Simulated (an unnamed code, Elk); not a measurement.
**Deep levels in Fe**

```
CELL_PARAMETERS angstrom
-1.43900 1.43900 1.43900
1.43900 -1.43900 1.43900
1.43900 1.43900 -1.43900
ATOMIC_POSITIONS crystal
Fe 0.00000 0.00000 0.00000
```

The conventional cell has a = 2.878 Å, b = 2.878 Å, c = 2.878 Å, α = 90.00°, β = 90.00°, γ = 90.00°. Around Fe (atom 1) lie 8 Fe at 2.49 Å.

The cell comes from COD entry 9013474, which wasn't checked; take it as a given geometry. It was measured hot, at 722 K.

Runs of this kind can end on a higher state of the open shell or of the magnetic order, so this needn't be the ground state of the method.

Level of theory: Elk 11.2.3 with local patches, DFT, PBE, all-electron APW+lo, Dirac cores, scalar-relativistic bands.

Numerical set-up: a Γ-centred 16×16×16 k mesh, Fermi–Dirac smearing of 0.0816 eV, R·Kmax = 8 on the mean sphere radius, lmax = 10, spin-polarised from start moments Fe up, ending with a cell moment of 2.26 μB; the unnamed code's LAPW agrees with Elk's plain run of this crystal in finding no gap and within 0.2 μB a magnetic atom in the moment (where the two part, Elk's levels and gaps are left out).

Levels are Kohn–Sham eigenvalues in eV below the Fermi level. Cores are solved by the Dirac equation on point nuclei, without Breit or QED terms; the bands are scalar-relativistic. These are initial-state values: measured binding energies are usually larger (except deep s levels of the heaviest atoms), while splittings and shifts carry over better.

Fe (sphere radius 2.16 bohr, 24.49 e inside): 1s 6990.3, 2s 812.28, 2p1/2 699.39, 2p3/2 686.90

Task: What are the spin–orbit splittings of the core shells of Fe?

Result: 2p 12.5 eV.

Wall times: unnamed code, 43 s on one thread (processor not recorded). Time covers all that its run computed. The unnamed code was a development build.
